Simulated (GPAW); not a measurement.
WSeS:

```
W Se S
1.0
     3.24811    0.00000    0.00000
    -1.62406    2.81295    0.00000
     0.00000    0.00000   13.45876
W Se S
2 2 2
Direct
  0.66667 0.33333 0.74315
  0.33333 0.66667 0.25685
  0.66667 0.33333 0.13072
  0.33333 0.66667 0.86928
  0.33333 0.66667 0.62976
  0.66667 0.33333 0.37024
```

The cell comes from a database or a generator and needn't be the stable form of this composition.

Base run:

* Program: GPAW 26.7.0
* Functional: PBEsol
* Potentials or basis: PAW data sets generated in the run's folder for this functional
* Cutoff: 600 eV
* Basis: pw
* k mesh: 7 × 7 × 2
* Occupations: fermi-dirac, width 0.05 eV
* Spin: no spin polarisation
* Hubbard terms: W d U = 2 eV

Its results: band gap on the k mesh 1.20 eV, indirect (least direct gap 2.10 eV); pressure -2.1 GPa; largest force 0.025 eV/Å.

Question: The run is repeated on the same cell with these changes: hubbard terms from W d U = 2 eV to none. What comes out?

Answer: Band gap on the k mesh 1.17 eV, indirect (least direct gap 2.14 eV); pressure -2.7 GPa; largest force 0.114 eV/Å.

Caveats: spin-orbit coupling is left out, which moves the levels of the heavy elements; the mesh misses the band edges, which the band path finds closer together; this functional lacks dispersion, which binds the layers, so the pressure and a relaxed spacing across them are unreliable.

Wall times with 6 atoms in the input: PBEsol+U band structure, 4.8 min; PBEsol band structure, 4.8 min. They ran on one thread of Intel Xeon Platinum 8259CL (Skylake/Cascade Lake). This isn't a like-for-like benchmark. The hosts were shared, so the times are rough.
